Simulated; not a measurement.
## Perturbing SiO2

Base: an entry of the Crystallography Open Database (COD; perhaps a calculated or model structure), ions relaxed with PBE at fixed cell.

```
CELL_PARAMETERS angstrom
7.09000 0.00000 0.00000
0.00000 7.22000 0.00000
0.00000 0.00000 7.30000
ATOMIC_POSITIONS crystal
Si 0.50014 0.49964 0.46047
Si 0.99986 0.50036 0.96047
Si 0.49986 0.99964 0.03953
Si 0.00014 0.00036 0.53953
Si 0.70823 0.75035 0.74955
Si 0.79177 0.24965 0.24955
Si 0.29177 0.25035 0.75045
Si 0.20823 0.74965 0.25045
O 0.57682 0.67010 0.58529
O 0.92318 0.32990 0.08529
O 0.42318 0.17010 0.91471
O 0.07682 0.82990 0.41471
O 0.16572 0.08022 0.67152
O 0.33428 0.91978 0.17152
O 0.83428 0.58022 0.82848
O 0.66572 0.41978 0.32848
O 0.07563 0.66999 0.08679
O 0.42437 0.33001 0.58679
O 0.92437 0.16999 0.41321
O 0.57563 0.83001 0.91321
O 0.66630 0.07890 0.17097
O 0.83370 0.92110 0.67097
O 0.33370 0.57890 0.32903
O 0.16630 0.42110 0.82903
```

Sites (sets of like atoms) are named by element and the number of their first atom in this list.

All values are calculated (DFT, PBE, plane waves and PAW (field gradients read without the response of the frozen cores, which leaves them typically 4 to 6 % off), scalar-relativistic, 420 eV cutoff, Γ-centred 3×3×3 k-points, Fermi–Dirac smearing 0.02 eV), not measured.

Gradients in 10²¹ V/m², for some of the sites:

```
site  atoms  V_zz base  η base  V_zz variant  η variant
 Si1      1       0.49    0.17          0.92       0.78
 Si4      4       0.49    0.17          0.49       0.30
 Si5      5       0.35    0.88          0.36       0.65
 Si6      6       0.35    0.88         -0.40       0.76
 Si8      8       0.35    0.88         -1.03       0.79
  O9      9      10.37    0.09         10.51       0.09
 O10     10      10.37    0.09         10.37       0.10
 O12     12      10.37    0.09         10.18       0.12
 O17     17      10.37    0.09         10.36       0.09
 O18     18      10.37    0.09         10.47       0.08
 O19     19      10.37    0.09         10.40       0.09
 O14     14      10.37    0.12         10.27       0.15
 O16     16      10.37    0.12         10.54       0.08
 O23     23      10.36    0.12         10.17       0.26
```

(1) Which change was made?
A. x compressed by 2 %, ions at fixed fractional positions
B. volume scaled by 1.04, ions at fixed fractional positions
C. xy engineering shear strain of -2 %, ions at fixed fractional positions
D. atom 23 (O) moved by 0.15 Å along (-0.129, 0.003, 0.077) Å

Answers

(1) D. It leaves 24 symmetry-distinct sites where the base has 6, which no other option does. The largest change of V_zz along a kept axis is on O12, from 10.37 to 10.18. The whole tensor moves most on O23, by 1.25 along its most changed direction. In per cent, |V_zz| changes by -2 to +2 on O (all sites that start above 0.5). Where |V_zz| stays above 0.1 and the axes keep their order, η moves most on Si5, from 0.88 to 0.65. On Si1, Si6, Si8 the largest principal value lies along another axis in the second run, so the two V_zz can't be compared directly. The table leaves out 10 of the 24 sites, with |V_zz| up to 10.39; their tensors move by 0.07 at most along any direction. The statements above cover all sites.

For the variant: The atoms aren't relaxed after the move (largest force 2.9 eV/Å).

Cost: 5 timed runs behind this (inputs of 24 atoms) needed 30 s to 4 min of wall time each (median 41 s), on one thread of Intel Xeon Platinum 8259CL (Skylake/Cascade Lake). Launch command: `dft run input.yaml --threads 1 --pin off --max-ram 3072MiB --backend cpu --events-out ev --progress --plain --runs-dir out`. The hosts were shared with other jobs. The program was a development build.
